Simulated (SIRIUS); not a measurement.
Crystal: Th.

```xyz
1
Lattice="-2.0550 2.0550 2.0550 2.0550 -2.0550 2.0550 2.0550 2.0550 -2.0550" Properties=species:S:1:pos:R:3 pbc="T T T"
Th    0.0000    0.0000    0.0000
```

This isn't the form of Th at room conditions, which is fcc.

Base run:

| Property | Result |
| --- | --- |
| Program | SIRIUS 7.10.0 |
| Functional | PBEsol |
| Potentials or basis | in-house norm-conserving actinide files, PBE (scalar relativistic) |
| Cutoff | 960 eV |
| Density cutoff | 3840 eV |
| k mesh | 9 × 9 × 9 |
| Occupations | fermi-dirac, width 0.05 eV |
| Spin | no spin polarisation |
| Hubbard terms | Th f U = 8 eV |

Its results: band gap on the k mesh none (metal or under the smearing width); pressure 1.2 GPa.

After a change of settings the same cell gave: band gap on the k mesh none (metal or under the smearing width); pressure -1.6 GPa. Which change was it?
A. hubbard terms from Th f U = 8 eV to none; hubbard projectors from orthogonalised atomic orbitals to none; start of the occupations from the program's own to none
B. hubbard terms from Th f U = 8 eV to Th f U = 4 eV
C. hubbard terms from Th f U = 8 eV to Th f U = 2 eV

B.

Caveats: the potentials were made for another functional, which shifts forces and pressure; spin-orbit coupling is left out, which moves the levels of the heavy elements; U without spin polarisation on a metal has little footing; the U is typed as a test and isn't derived for this compound.

Runs at the PBE level aren't shown here.

Wall time of the runs: PBEsol single point, 43 s; PBEsol+U single point (4 runs), 44 to 78 s each. They ran on one thread of Arm Neoverse V1. Each time covers all that its run computed. The hosts were shared, so the times are rough.
